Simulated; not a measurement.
Write the native input for the program that does the following.

```
Task                : relaxation of cell and atoms
Functional          : r2SCAN
Potentials or basis : built-in PAW
Cutoff              : 500 eV (not typed: the program's choice for these potentials)
k mesh              : 8 × 8 × 4
Occupations         : fermi-dirac, width 0.05 eV
Spin                : no spin polarisation
```

Crystal: TiBr2.

```
CELL_PARAMETERS angstrom
3.62900 0.00000 0.00000
-1.81450 3.14281 0.00000
0.00000 0.00000 6.49200
ATOMIC_POSITIONS crystal
Br 0.66667 0.33333 0.75000
Br 0.33333 0.66667 0.25000
Ti 0.00000 0.00000 0.00000
```

These files were run (other wordings do the same):

input.yaml

```yaml
crystal:
  lattice:
    - [3.629, 0.0, 0.0]
    - [-1.8145, 3.1428061903, 0.0]
    - [0.0, 0.0, 6.492]
  atoms:
    - { symbol: Br, position: [0.6666666667, 0.3333333333, 0.75] }
    - { symbol: Br, position: [0.3333333333, 0.6666666667, 0.25] }
    - { symbol: Ti, position: [0.0, 0.0, 0.0] }
hamiltonian:
  xc: r2scan
  pseudopotentials: { kind: paw }
kpoints:
  mp_grid: { grid: [8, 8, 4] }
scf:
  occupations: { method: fermi_dirac, width: 0.05 }
output:
  forces: true
  stress: true
  eigenvalues: true
  write_density: true
  write_potential: true
  elf: true
  volumetric_format: npy
relax:
  f_tol: 0.01
  max_steps: 40
  cell: { stress_tol: 0.05 }
```

Potentials or basis: built-in PAW.

Command:

```console
$ dft run input.yaml --threads 2 --pin off --max-ram 5632MiB --backend cpu --events-out ev --progress --plain --runs-dir out
```

It gave:

```json
{"Relaxed volume": "24.55 Å³/atom", "Relaxed cell": "a = 3.530 Å, b = 3.530 Å, c = 6.825 Å, α = 90.00°, β = 90.00°, γ = 120.00°", "Space group after relaxing (to 0.05 Å)": "P-3m1 (No. 164)", "Energy gained by relaxing": "11.0 meV/atom", "Ionic steps": "7", "Pressure after relaxing": "0.0 GPa", "Band gap on the k mesh": "none (metal or under the smearing width)"}
```

Caveat: the plane-wave basis is chosen anew once the cell has moved, so the energies of steps on either side of that aren't comparable; semilocal functionals often make such compounds metallic where correlation or magnetic order opens a gap, which also shifts bond lengths; the PAW data sets come from PBE, with cores solved anew for the run's functional, which leaves a small shift of forces and pressure.

Wall time 26 s on 2 threads of Arm Neoverse V2, on a shared host, peak memory 0.54 GiB.
